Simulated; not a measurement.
**CsH: how the energy converges with the cutoff**

CsH, Fm-3m, a = 6.376 Å. The program: PBE, PAW, cutoff varied, Γ-centred 8×8×8 mesh on 2 atoms, Gaussian smearing 0.02 eV; no spin polarisation. Single points at one geometry, the cutoff alone changed; ΔE is the energy at zero smearing over the run at 600 eV (runs within 0.3 meV/atom of it are left out). The runs up to 350 eV lie under the cutoff recommended for these PAW datasets.

| cutoff (eV) | ΔE (meV/atom) |
| --- | --- |
| 200 | 148.97 |
| 250 | 44.50 |
| 300 | 13.61 |
| 350 | 4.14 |
| 420 | ? |

**Question.** Assume ΔE falls exponentially with the cutoff, fit y = ln ΔE against x, the cutoff in eV, to the other rows, and predict the missing value.

**Answer.** y = 5.004, 3.795, 2.611, 1.421. Means x = 275.0, y = 3.2077; Σ(Δx)² = 12500, ΣΔxΔy = -298.3; the slope is their ratio. y = 9.771 − 0.02387 x, a factor of ten per 96 eV. At 420 eV this gives ΔE = 0.78 meV/atom. The run gave 0.83, a ratio of 0.94. The decay is steady over these rows.

Cost: 7 of the runs behind this (PBE single point; inputs of 2 atoms) took 0.4 to 0.89 s of wall time each (median 0.55 s), on 2 threads (processor not recorded). The program was a development build.
